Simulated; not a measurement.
Space group P3m1 (No. 156). a = 3.542 Å, b = 3.542 Å, c = 6.880 Å, α = 90.00°, β = 90.00°, γ = 120.00°
| atom | site | symmetry | x | y | z |
| --- | --- | --- | --- | --- | --- |
| Al | 1a | 3m. | 0.0000 | 0.0000 | 0.0083 |
| Ag | 1b | 3m. | 0.3333 | 0.6667 | 0.5433 |
| S | 1b | 3m. | 0.3333 | 0.6667 | 0.1893 |
| S | 1c | 3m. | 0.6667 | 0.3333 | 0.8041 |

Equation of state of this AlAgS2 structure (not necessarily the ground state), with shape and atoms relaxed at each volume where symmetry leaves them free. Theory: DFT PBE, scalar-relativistic, plane waves, PAW.

Cutoff 420 eV; k points 9×9×4 on the computed 4-atom cell (Γ-centred); Gaussian smearing, width 0.02 eV; no spin polarisation.

```tsv
V (Å³/atom)	E − E(largest V) (meV/atom)	P (GPa)	gap on mesh (eV)
16.444	43.03	12.85	1.92
17.005	5.34	8.81	1.96
17.565	-19.30	5.38	1.90
18.126	-32.88	2.46	1.82
18.687	-37.05	-0.01	1.73
19.247	-33.26	-2.10	1.65
19.808	-22.73	-3.87	1.55
20.555	0.00	-5.81	1.42
```

Task: Fit a third-order Birch–Murnaghan equation to E(V).

Result: V0 = 18.69 Å³/atom, B0 = 76 GPa, B0' = 4.5.

Wall-clock times with 4 atoms in the input, where recorded: PBE fixed-volume relaxation (7 runs), 26 to 36 s each; PBE cell relaxation, 35 s. They ran on one thread of Arm Neoverse V1. This isn't a like-for-like benchmark. The hosts were shared, so the times are rough. The program was a development build.
